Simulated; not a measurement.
# VO2: field gradients as cell or settings change, part 3 of 4

Aim: follow the field gradients at the nuclei of VO2 through further changes. The cell is a COD entry. Its positions were relaxed in an earlier run. Planned: z stretched by -3 %, ions relaxed; z stretched by -2 %, ions relaxed; z stretched by -1 %, ions relaxed; z stretched by +1 %, ions relaxed.

DFT, PBE, plane-wave PAW, default files, scalar-relativistic, frozen cores. The steps go on from the part before.

## Step 4: Z stretched by -1 %, ions relaxed

File input.yaml:

```yaml
crystal:
  lattice:
    - [6.015, -1.8465, 0.0]
    - [6.015, 1.8465, 0.0]
    - [-1.7803600742, 0.0, 6.106520148]
  atoms:
    - { symbol: V, position: [0.8039411145, 0.8039411145, 0.7220041153], spin: 1.0 }
    - { symbol: V, position: [0.1960588855, 0.1960588855, 0.2779958847], spin: 1.0 }
    - { symbol: V, position: [0.900539081, 0.900539081, 0.2973193529], spin: 1.0 }
    - { symbol: V, position: [0.099460919, 0.099460919, 0.7026806471], spin: 1.0 }
    - { symbol: O, position: [0.6349626458, 0.6349626458, 0.7046689689] }
    - { symbol: O, position: [0.3650373542, 0.3650373542, 0.2953310311] }
    - { symbol: O, position: [0.8627947959, 0.8627947959, 0.9933525007] }
    - { symbol: O, position: [0.1372052041, 0.1372052041, 0.0066474993] }
    - { symbol: O, position: [0.9407217091, 0.9407217091, 0.6319640935] }
    - { symbol: O, position: [0.0592782909, 0.0592782909, 0.3680359065] }
    - { symbol: O, position: [0.7334699273, 0.7334699273, 0.342101563] }
    - { symbol: O, position: [0.2665300727, 0.2665300727, 0.657898437] }
magnetization:
  spin_polarized: true
kpoints:
  mp_grid: { grid: [10, 10, 6] }
scf:
  occupations: { method: fermi_dirac, width: 0.05 }
hamiltonian:
  xc: pbe
  pseudopotentials: { kind: paw, frozen_core: stored }
output:
  forces: true
  stress: true
  populations: true
  efg: { quadrupole_moments_barn: { V: -0.052, O: -0.02558 } }
relax:
  f_tol: 0.02
  max_steps: 60
```

The run is started by

```console
$ dft run input.yaml --threads 4 --pin off --max-ram 8192MiB --backend cpu --events-out ev --progress --plain --runs-dir out
```

Standard output:

```text
Warning: output.stress: scf.convergence.dr2_threshold = 1e-7 eV (the SCF's general default) is looser than the 1.2e-9 eV advised for a printed stress (1e-10 eV for each atom of the cell: 12). What an SCF threshold leaves in a stress goes as its square root, and in the free energy as the threshold itself, and one threshold admits the most on a small cell: of the crystals measured, under no hybrid functional and no lock of the moments, on runs that ended without the residual-converged pass, on stresses that held no estimate of that error, the worst erred by over 100 MPa in a component at 1e-7 eV an atom and by under 5 at 1e-10. Every solve of this run answers to scf.convergence.dr2_threshold, and the tensor of one is reported: a single SCF on the reported geometry and on this run's grids (its basis.xc_grid and basis.ecutrho_ratio typed), with scf.convergence.dr2_threshold at 1.2e-9 eV or tighter, prints it and tightens no other solve. Else set scf.convergence.dr2_threshold to 1.2e-9 eV or tighter. The threshold is an SCF's pass mark: one that does not reach it within its budget of iterations ends unconverged, or closes short of it on a stop that the run arms, and scf.convergence.dr2_threshold's page says what that costs each kind of run
Warning: RAYON_NUM_THREADS=4 ignored (pool sized by the plan → 4); use --threads N
Engine: dft, x86_64-unknown-linux-gnu
Pseudopotentials: kind: paw
Pseudopotential: V, paw, valence charge 13, recommended cutoff 420 eV (normal), V.paw
Pseudopotential: O, paw, valence charge 6, recommended cutoff 420 eV (normal), O.paw
Functional definition: PBE
  parameter kappa = 0.804
  parameter beta = 0.06672455060314922
  exchange = pbe_x(kappa = kappa, mu = beta*pi^2/3)
  correlation = pbe_c(beta = beta)
Crystal: 12 atoms, lattice volume = 135.647 Å³
Basis set: ecut = 420 eV, 2659 PW (Γ), exchange–correlation on 90×90×90 points (8 copies of the dense FFT grid, shifted against one another)
Bands: 64, of which v1, the nominal top of the filled ones, is band 50 counted from 1 (49 counted from 0)
Symmetry: 4 space group operations
Space group: C2/m (ITA 12), of the structure as read, at distance tolerance 5.1e-5 Å
Magnetic group: BNS 12.58 (UNI 65), of the structure as read, at distance tolerance 5.1e-5 Å
k-points: 172 of 600
Non-local potential: V, projectors of the file, l = 0: 3, l = 1: 2, l = 2: 3, l = 3: 1
Non-local potential: O, projectors of the file, l = 0: 2, l = 1: 2, l = 2: 1
PAW form: soft (Blöchl's): semilocal exchange-correlation on the pseudo side does not see the compensation charge
PAW one-centre angular grid: V, 590 points (default); XC on 64 Gauss nodes
PAW one-centre angular grid: O, 110 points (default); XC on 64 Gauss nodes
Initial density: superposition of atomic densities (chi_scale 0.1, normalization cell, long waves kept (reshape's long-wave potential 0.09 eV rms))
Starting moments: Σ|m| = 4 μB on 4 of 12 sites
Initial wavefunctions: pseudopotential atomic-orbital guess
Functional: x = pbe(κ = 0.804, μ = 0.2195149727645171), c = pbe(β = 0.06672455060314922)
SCF iter   1: F=—  HF=-16198.714822 eV  |F-HF|=—  |Δ(HF+E_count)|=         —  Δρ=3.31e-2 (↑3.31e-2 ↓3.13e-2)  dr2=4.79e0  dr2_m=3.13e-1  M=3.982 μB ∫|m|=4.449 μB  β_m=0.30  ethr=3.10e-3  ⟨swp⟩=5.5  Hψ=74299  notcnv=0
Mixer restart at iter 1: flushing history
preconditioner: auto → Kerker (q_TF=auto, 2.593 Å⁻¹)  [metal: Δε(μ)=0.001 eV  Ē_g=10.060 eV  σ=0.050 eV  W_gap=0.01  n_scr=40 (ndim 8)  ℏωp=26.3 eV  f_vac=0.052  D(μ)=6.89/eV (n_scr^D=60)]
spin=Collinear: Kerker preconditioning applied to the charge; magnetization (m = ρ↑ − ρ↓) channel mixes plain (no charge-response kernel on spin).
SCF iter   2: F=—  HF=-16197.576799 eV  |F-HF|=—  |Δ(HF+E_count)|=    1.14e0  Δρ=2.59e-2 (↑2.59e-2 ↓2.12e-2)  dr2=2.93e0  dr2_m=1.81e-1  M=3.996 μB ∫|m|=4.569 μB  β_m=0.58  ethr=3.10e-3  ⟨swp⟩=2.0  Hψ=29015  notcnv=0  defer=634
SCF iter   3: F=—  HF=-16198.041113 eV  |F-HF|=—  |Δ(HF+E_count)|=   4.64e-1  Δρ=9.61e-3 (↑9.61e-3 ↓9.23e-3)  dr2=9.85e-1  dr2_m=1.56e-2  M=4.000 μB ∫|m|=4.797 μB  β_m=0.70  ethr=2.93e-3  ⟨swp⟩=2.0  Hψ=34654  notcnv=0  defer=634
SCF iter   4: F=—  HF=-16197.757590 eV  |F-HF|=—  |Δ(HF+E_count)|=   2.84e-1  Δρ=4.66e-3 (↑4.66e-3 ↓4.31e-3)  dr2=2.90e-1  dr2_m=1.56e-3  M=4.000 μB ∫|m|=4.953 μB  β_m=0.85  ethr=9.85e-4  ⟨swp⟩=3.0  Hψ=40924  notcnv=0  defer=695
SCF iter   5: F=—  HF=-16197.779234 eV  |F-HF|=—  |Δ(HF+E_count)|=         —  Δρ=4.26e-3 (↑4.26e-3 ↓2.86e-3)  dr2=9.86e-2  dr2_m=1.43e-3  M=4.000 μB ∫|m|=4.945 μB  β_m=0.85  ethr=2.90e-4  ⟨swp⟩=2.1  Hψ=34484  notcnv=0  defer=697
Mixer restart at iter 5: flushing history
SCF iter   6: F=—  HF=-16197.801374 eV  |F-HF|=—  |Δ(HF+E_count)|=   2.21e-2  Δρ=2.14e-3 (↑2.14e-3 ↓1.84e-3)  dr2=4.14e-2  dr2_m=3.52e-4  M=4.000 μB ∫|m|=4.941 μB  β_m=0.85  ethr=9.86e-5  ⟨swp⟩=2.2  Hψ=37113  notcnv=0  defer=697
SCF iter   7: F=—  HF=-16197.809357 eV  |F-HF|=—  |Δ(HF+E_count)|=   7.98e-3  Δρ=1.22e-3 (↑1.22e-3 ↓9.32e-4)  dr2=2.25e-2  dr2_m=1.70e-4  M=4.000 μB ∫|m|=4.934 μB  β_m=0.93  ethr=4.14e-5  ⟨swp⟩=2.5  Hψ=38707  notcnv=0  defer=683
SCF iter   8: F=—  HF=-16197.816276 eV  |F-HF|=—  |Δ(HF+E_count)|=   6.92e-3  Δρ=6.98e-4 (↑6.98e-4 ↓4.93e-4)  dr2=5.65e-3  dr2_m=6.49e-5  M=4.000 μB ∫|m|=4.928 μB  β_m=0.95  ethr=2.25e-5  ⟨swp⟩=2.0  Hψ=34351  notcnv=0  defer=683
SCF iter   9: F=—  HF=-16197.817964 eV  |F-HF|=—  |Δ(HF+E_count)|=   1.69e-3  Δρ=5.47e-4 (↑5.47e-4 ↓1.91e-4)  dr2=1.18e-3  dr2_m=7.67e-5  M=4.000 μB ∫|m|=4.925 μB  β_m=0.91  ethr=5.65e-6  ⟨swp⟩=2.0  Hψ=35212  notcnv=0  defer=684
SCF iter  10: F=—  HF=-16197.818129 eV  |F-HF|=—  |Δ(HF+E_count)|=   1.65e-4  Δρ=3.60e-4 (↑3.60e-4 ↓1.68e-4)  dr2=3.44e-4  dr2_m=2.64e-5  M=4.000 μB ∫|m|=4.923 μB  β_m=0.95  ethr=1.18e-6  ⟨swp⟩=2.0  Hψ=31137  notcnv=0  defer=683
SCF iter  11: F=—  HF=-16197.818264 eV  |F-HF|=—  |Δ(HF+E_count)|=   1.35e-4  Δρ=1.51e-4 (↑1.51e-4 ↓7.49e-5)  dr2=7.89e-5  dr2_m=4.49e-6  M=4.000 μB ∫|m|=4.923 μB  β_m=0.98  ethr=3.44e-7  ⟨swp⟩=2.0  Hψ=30576  notcnv=0  defer=683
SCF iter  12: F=—  HF=-16197.818275 eV  |F-HF|=—  |Δ(HF+E_count)|=   1.11e-5  Δρ=7.53e-5 (↑7.53e-5 ↓3.78e-5)  dr2=1.85e-5  dr2_m=1.51e-6  M=4.000 μB ∫|m|=4.923 μB  β_m=0.99  ethr=7.89e-8  ⟨swp⟩=2.0  Hψ=31185  notcnv=0  defer=683
SCF iter  13: F=—  HF=-16197.818282 eV  |F-HF|=—  |Δ(HF+E_count)|=   7.02e-6  Δρ=6.30e-5 (↑6.30e-5 ↓1.87e-5)  dr2=1.08e-5  dr2_m=8.59e-7  M=4.000 μB ∫|m|=4.924 μB  β_m=0.99  ethr=1.85e-8  ⟨swp⟩=2.0  Hψ=30032  notcnv=0  defer=683
SCF iter  14: F=—  HF=-16197.818282 eV  |F-HF|=—  |Δ(HF+E_count)|=   4.35e-7  Δρ=4.37e-5 (↑4.37e-5 ↓7.12e-6)  dr2=3.65e-6  dr2_m=5.73e-7  M=4.000 μB ∫|m|=4.924 μB  β_m=1.00  ethr=1.08e-8  ⟨swp⟩=2.0  Hψ=37452  notcnv=0  defer=683
SCF iter  15: F=—  HF=-16197.818283 eV  |F-HF|=—  |Δ(HF+E_count)|=   9.56e-7  Δρ=7.48e-5 (↑7.48e-5 ↓1.31e-5)  dr2=1.60e-5  dr2_m=1.27e-6  M=4.000 μB ∫|m|=4.924 μB  β_m=1.00  ethr=3.65e-9  ⟨swp⟩=2.0  Hψ=24172  notcnv=0  defer=683
SCF iter  16: F=-16197.818282 eV  HF=-16197.818282 eV  |F-HF|=3.78e-7  |Δ(HF+E_count)|=   8.68e-7  Δρ=1.11e-5 (↑1.11e-5 ↓3.36e-6)  dr2=3.98e-7  dr2_m=2.31e-8  M=4.000 μB ∫|m|=4.924 μB  ethr=3.65e-9  ⟨swp⟩=2.0  Hψ=52055  notcnv=0
SCF 1 converged in 16 iterations: F = -16197.818282 eV  dr2 = 3.98e-7
relax step   1: F+E_penalty+E_count = -16197.81828193 eV  Δ(F+E_penalty+E_count) = +0.000e0 eV  max|allowed force component| = 5.774e-1 eV/Å  Δτ_max = 0.0000 Å  (16 SCF iters, dr2 threshold 1.00e-5 eV, accepted)
[... 13 lines left out ...]
relax step   2: F+E_penalty+E_count = -16197.82579384 eV  Δ(F+E_penalty+E_count) = -7.512e-3 eV  max|allowed force component| = 3.016e-1 eV/Å  Δτ_max = 0.0065 Å  (6 SCF iters, dr2 threshold 2.08e-5 eV, accepted)
[... 12 lines left out ...]
relax step   3: F+E_penalty+E_count = -16197.82905058 eV  Δ(F+E_penalty+E_count) = -3.257e-3 eV  max|allowed force component| = 4.474e-2 eV/Å  Δτ_max = 0.0092 Å  (9 SCF iters, dr2 threshold 5.69e-6 eV, accepted)
[... 15 lines left out ...]
relax step   4: F+E_penalty+E_count = -16197.82929389 eV  Δ(F+E_penalty+E_count) = -2.433e-4 eV  max|allowed force component| = 7.503e-2 eV/Å  Δτ_max = 0.0086 Å  (12 SCF iters, accepted)
[... 13 lines left out ...]
relax step   5: F+E_penalty+E_count = -16197.82996351 eV  Δ(F+E_penalty+E_count) = -6.696e-4 eV  max|allowed force component| = 3.242e-2 eV/Å  Δτ_max = 0.0032 Å  (10 SCF iters, accepted)
[... 15 lines left out ...]
relax step   6: F+E_penalty+E_count = -16197.83016000 eV  Δ(F+E_penalty+E_count) = -1.965e-4 eV  max|allowed force component| = 1.791e-2 eV/Å  Δτ_max = 0.0084 Å  (12 SCF iters, accepted)
NSCF: frozen V_eff on 172 k-points
the band table was solved once a step of the walk had ended and its energy, with any forces and stress, was formed, with the checks that follow a solve (91137 applications of the Hamiltonian). They found nothing against the state; the energy, forces and stress were not computed again (output.eigenvalues in the input reference)
SCF converged after 12 iterations
Magnetization: 4.0000 μB (52.0000 up, 48.0000 down)
Absolute magnetization: 4.9536 μB (∫|ρ↑−ρ↓|, with the PAW one-centre terms)
Spin contamination: 0.0731 ħ² per cell (⟨S²⟩ above its minimum at these occupations)
Per-site moments (μB) at R_I (Å): [(0.6744041242443016, 0.698163878933196), (0.6744041242443016, 0.6981638789331961), (0.8839357972185538, 0.7531668270588003), (0.8839357972185526, 0.753166827058799), (-0.04757852028580927, 0.781506227168901), (-0.04757852028580903, 0.7815062271689008), (-0.09433404088613165, 0.698163878933196), (-0.09433404088613173, 0.6981638789331961), (-0.047522115654073195, 0.753166827058799), (-0.04752211565407342, 0.7531668270588003), (-0.015533250893603188, 0.7894827841364561), (-0.015533250893603108, 0.7894827841364562)]
Free energy (F): -16197.830160 eV
Harris-Foulkes:  -16197.830160 eV  (|F-HF|=4.78e-10)
Internal energy: -16197.788017 eV  (E = F + TS)
E sigma→0 (E₀):  -16197.809088 eV
Entropy (-TS):   -0.042143 eV (-3.512 meV/atom)
Fermi energy:    9.166595 eV
--- Per-component energies (eV) ---
[... 14 lines left out ...]
--- Forces (eV/Å), atoms counted from 1 ---
  atom   1  V      0.01396382    -0.00000000     0.00465031
  atom   2  V     -0.01396382     0.00000000    -0.00465031
  atom   3  V      0.00796763    -0.00000000     0.01662824
  atom   4  V     -0.00796763     0.00000000    -0.01662824
  atom   5  O     -0.00511606     0.00000000    -0.00254768
  atom   6  O      0.00511606    -0.00000000     0.00254768
  atom   7  O     -0.00015660     0.00000000     0.01179380
  atom   8  O      0.00015660    -0.00000000    -0.01179380
  atom   9  O      0.01791006     0.00000000    -0.00057268
  atom  10  O     -0.01791006    -0.00000000     0.00057268
  atom  11  O      0.01565386     0.00000000     0.00141635
  atom  12  O     -0.01565386    -0.00000000    -0.00141635
  max |Σ_I F_I| component: 3.47e-18 eV/Å
--- Stress (GPa, compression-positive) ---
        1.092192       0.000000      -0.893024
        0.000000       2.555296      -0.000000
       -0.893024      -0.000000       2.472761
  P = ⅓ Tr σ = 2.0401 GPa (20.401 kbar)
--- PAW observables at the nuclei: V_zz in 10²¹ V/m², potentials from the cell's mean, atoms counted from 1 ---
  atom   1  V  V_zz =    +1.956089   η = 0.5740   by run symmetry: allowed   C_q = -2.4595 MHz
            electrostatic potential = -2688.451190 V   contact ρ = 66010.593833 e/Å³   contact ρ_s (e/Å³): all electrons -0.690024, valence +0.962741
  atom   2  V  V_zz =    +1.956089   η = 0.5740   by run symmetry: allowed   C_q = -2.4595 MHz
            electrostatic potential = -2688.451190 V   contact ρ = 66010.593833 e/Å³   contact ρ_s (e/Å³): all electrons -0.690024, valence +0.962741
  atom   3  V  V_zz =    +2.041055   η = 0.1565   by run symmetry: allowed   C_q = -2.5663 MHz
            electrostatic potential = -2688.566267 V   contact ρ = 66008.239725 e/Å³   contact ρ_s (e/Å³): all electrons -0.809105, valence +1.198751
  atom   4  V  V_zz =    +2.041055   η = 0.1565   by run symmetry: allowed   C_q = -2.5663 MHz
            electrostatic potential = -2688.566267 V   contact ρ = 66008.239725 e/Å³   contact ρ_s (e/Å³): all electrons -0.809105, valence +1.198751
  atom   5  O  V_zz =    -2.873943   η = 0.8971   by run symmetry: allowed   C_q = +1.7776 MHz
            electrostatic potential = -622.853371 V   contact ρ = 2157.600599 e/Å³   contact ρ_s (e/Å³): all electrons -0.061024, valence -0.142369
  atom   6  O  V_zz =    -2.873943   η = 0.8971   by run symmetry: allowed   C_q = +1.7776 MHz
            electrostatic potential = -622.853371 V   contact ρ = 2157.600599 e/Å³   contact ρ_s (e/Å³): all electrons -0.061024, valence -0.142369
  atom   7  O  V_zz =    +1.090901   η = 0.9459   by run symmetry: allowed   C_q = -0.6747 MHz
            electrostatic potential = -622.582869 V   contact ρ = 2159.122818 e/Å³   contact ρ_s (e/Å³): all electrons -0.201479, valence -0.369168
  atom   8  O  V_zz =    +1.090901   η = 0.9459   by run symmetry: allowed   C_q = -0.6747 MHz
            electrostatic potential = -622.582869 V   contact ρ = 2159.122818 e/Å³   contact ρ_s (e/Å³): all electrons -0.201479, valence -0.369168
  atom   9  O  V_zz =    +2.138848   η = 0.3005   by run symmetry: allowed   C_q = -1.3229 MHz
            electrostatic potential = -622.652575 V   contact ρ = 2157.629330 e/Å³   contact ρ_s (e/Å³): all electrons -0.147960, valence -0.229706
  atom  10  O  V_zz =    +2.138848   η = 0.3005   by run symmetry: allowed   C_q = -1.3229 MHz
            electrostatic potential = -622.652575 V   contact ρ = 2157.629330 e/Å³   contact ρ_s (e/Å³): all electrons -0.147960, valence -0.229706
  atom  11  O  V_zz =    +2.879611   η = 0.4835   by run symmetry: allowed   C_q = -1.7811 MHz
            electrostatic potential = -622.671114 V   contact ρ = 2157.093429 e/Å³   contact ρ_s (e/Å³): all electrons -0.018325, valence -0.046589
  atom  12  O  V_zz =    +2.879611   η = 0.4835   by run symmetry: allowed   C_q = -1.7811 MHz
            electrostatic potential = -622.671114 V   contact ρ = 2157.093429 e/Å³   contact ρ_s (e/Å³): all electrons -0.018325, valence -0.046589
--- Band table (eV; the first three rows and the last of 344) ---
  k-point 0 ↑: bands = ["-56.9350", "-56.9287", "-56.8715", "-56.8631", "-30.9634", "-30.9091", "-30.8359", "-30.8053", "-30.7564", "-30.7389", "-30.6965", "-30.6923", "-30.6852", "-30.6671", "-30.6645", "-30.6479", "-11.0015", "-10.1333", "-9.7466", "-9.6565", "-9.4816", "-9.4380", "-9.4005", "-9.2734", "2.1044", "2.3136", "2.5089", "2.6335", "2.8704", "2.8711", "3.2368", "3.2892", "3.5886", "3.9395", "4.2386", "4.5337", "4.6711", "5.0822", "5.1027", "5.2125", "5.2225", "5.5334", "5.5988", "5.7743", "5.7940", "5.9677", "6.4419", "6.5624", "8.2861", "8.5849", "8.8575", "9.0513", "9.0615", "9.3178", "10.1128", "10.2384", "10.2829", "10.4608", "10.6733", "10.8897", "11.0262", "11.4740", "11.8120", "11.9621"]
[... 3 lines left out ...]
--- Relaxed structure (6 steps of the walk, 6 accepted, 0 SCFs on fresh bases) ---
  F+E_penalty+E_count = -16197.83016000 eV   max|allowed force component| = 1.791e-2 eV/Å
  atoms:
    - { symbol: V, position: [0.8023352535067569, 0.8023352535067569, 0.7183816802421548] }
    - { symbol: V, position: [0.19766474649324323, 0.19766474649324323, 0.2816183197578455] }
    - { symbol: V, position: [0.901105929099385, 0.901105929099385, 0.29652067234357665] }
    - { symbol: V, position: [0.09889407090061504, 0.09889407090061504, 0.7034793276564236] }
    - { symbol: O, position: [0.6342041950483737, 0.6342041950483737, 0.7039082362516009] }
    - { symbol: O, position: [0.36579580495162645, 0.36579580495162645, 0.2960917637483991] }
    - { symbol: O, position: [0.862077192384797, 0.862077192384797, 0.9929806358220817] }
    - { symbol: O, position: [0.13792280761520315, 0.13792280761520315, 0.007019364177918569] }
    - { symbol: O, position: [0.9409878398807661, 0.9409878398807661, 0.6338949426620457] }
    - { symbol: O, position: [0.059012160119234124, 0.059012160119234124, 0.3661050573379545] }
    - { symbol: O, position: [0.7342079070535089, 0.7342079070535089, 0.34411008883957206] }
    - { symbol: O, position: [0.26579209294649114, 0.26579209294649114, 0.6558899111604279] }
--- Löwdin populations: 12 sites ---
  site symbol       q [e]    m [muB]
     0      V     11.6638     1.0106
     1      V     11.6638     1.0106
     2      V     11.6649     1.2357
     3      V     11.6649     1.2357
     4      O      6.6579    -0.0588
     5      O      6.6579    -0.0588
     6      O      6.4955    -0.1279
     7      O      6.4955    -0.1279
     8      O      6.6339    -0.0623
     9      O      6.6339    -0.0623
    10      O      6.7232    -0.0168
    11      O      6.7232    -0.0168
  spilling = 0.003215 (of n_electrons = 100.000000)
```

It took 3.7 min on 4 threads of Intel Xeon 6975P-C (Granite Rapids), shared host; peak memory 2.6 GiB.

The steps of the relaxation:

```tsv
step	energy change (eV)	largest force component (eV/Å)
1	0.0000	0.577
2	-0.0075	0.302
3	-0.0108	0.045
4	-0.0110	0.075
5	-0.0117	0.032
6	-0.0119	0.018
```

Largest displacement: 0.026 Å (atom 2 and its like, V); mean 0.013 Å.

State: no gap over 0.1 eV on the mesh, largest force 0.018 eV/Å, pressure 2.0 GPa, net moment 4.00 μB.

Against step 2 (V_zz in 10²¹ V/m²):

```tsv
site	atoms	V_zz, step 2	V_zz, step 4	η, step 2	η, step 4	m, step 2 (μB)	m, step 4 (μB)
V1	1, 2	1.00	1.96	0.67	0.57	0.71	0.67
V3	3, 4	2.41	2.04	0.32	0.16	0.83	0.88
O5	5, 6	-2.99	-2.87	0.95	0.90	-0.04	-0.05
O7	7, 8	0.92	1.09	0.81	0.95	-0.10	-0.09
O9	9, 10	2.10	2.14	0.41	0.30	-0.05	-0.05
O11	11, 12	2.64	2.88	0.47	0.48	-0.01	-0.02
```

The sizes of the gradients above 0.15 moved by 12 % in the median, 95 % at the site that moves most (small gradients counted from 0.15; V1, 1.00 to 1.96). With rigid cores the core electrons don't respond to the crystal's field.

(Part 3 of 4 ends here.)
